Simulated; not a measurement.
A (101) slab of BaTiO3 (R3m (No. 160)), 6 planes, outer planes BaO (top) and TiO2 (bottom), with 15 atoms (Ba3Ti3O9) in a surface cell of A = 16.481 Å², as cut from the bulk:

```yaml
crystal:
  lattice:
    - [4.05977, 0.00000, 0.00000]
    - [0.02152, 4.05971, 0.00000]
    - [0.00000, 0.00000, 25.21637]
  atoms:
    - { symbol: O, position: [0.50903, 0.01965, 0.29743] }
    - { symbol: O, position: [0.01965, 0.50903, 0.29743] }
    - { symbol: Ti, position: [0.47807, 0.47807, 0.30238] }
    - { symbol: O, position: [0.50645, 0.50645, 0.37621] }
    - { symbol: Ba, position: [0.98975, 0.98975, 0.38059] }
    - { symbol: O, position: [0.50376, 0.01438, 0.45842] }
    - { symbol: O, position: [0.01438, 0.50376, 0.45842] }
    - { symbol: Ti, position: [0.47280, 0.47280, 0.46338] }
    - { symbol: O, position: [0.50118, 0.50118, 0.53720] }
    - { symbol: Ba, position: [0.98447, 0.98447, 0.54158] }
    - { symbol: O, position: [0.49848, 0.00911, 0.61941] }
    - { symbol: O, position: [0.00911, 0.49848, 0.61941] }
    - { symbol: Ti, position: [0.46753, 0.46753, 0.62437] }
    - { symbol: O, position: [0.49590, 0.49590, 0.69820] }
    - { symbol: Ba, position: [0.97920, 0.97920, 0.70257] }
```

The calculation used an electronic-structure code, DFT PBE, scalar-relativistic, plane waves, PAW. Settings: cutoff 420 eV, Γ-centred mesh 7×7×1 on the computed 15-atom cell, Gaussian smearing of 0.05 eV; no spin polarisation. A dipole correction removes the field between periodic images along c.

Against the same 15 atoms in the bulk, the slab as cut lies 2.423 eV higher and the relaxed slab 1.867 eV higher.

(1) Work out the surface energy before and after relaxation.

(2) What is the ideal work of this cut, per area?

Spin polarisation was left out, and a magnetic state may lie lower.

Answers

(1) The slab has two faces, so γ = (E_slab − N·E_bulk)/(2A), the mean of both. As cut: 2.423/(2 × 16.481) = 0.0735 eV/Å², and 1 eV/Å² = 16.02 J/m², so γ = 1.18 J/m². Relaxed: 1.867/(2 × 16.481) = 0.0566 eV/Å² = 0.91 J/m². Relaxation recovers 23 % of the cost of cutting.

(2) Griffith's ideal work is 2γ: 2.36 J/m² if the new faces stay rigid, 1.81 J/m² if they relax. Other cuts parallel to this plane can cost less. One thickness was run, 6 planes, so γ can still shift with it.

Wall time of the runs, where recorded: PBE single point (15 atoms), 53 s on 2 threads of Arm Neoverse V1; PBE cell relaxation (5 atoms), 2 min on one thread of Arm Neoverse N1; PBE relaxation (15 atoms), 5.6 min on 2 threads of Arm Neoverse V1. Launch command of the longest: `dft run input.yaml --threads 2 --pin off --max-ram 5120MiB --backend cpu --events-out ev --progress --plain --runs-dir out`. This isn't a like-for-like benchmark. The hosts were shared, so the times are rough. The program was a development build.
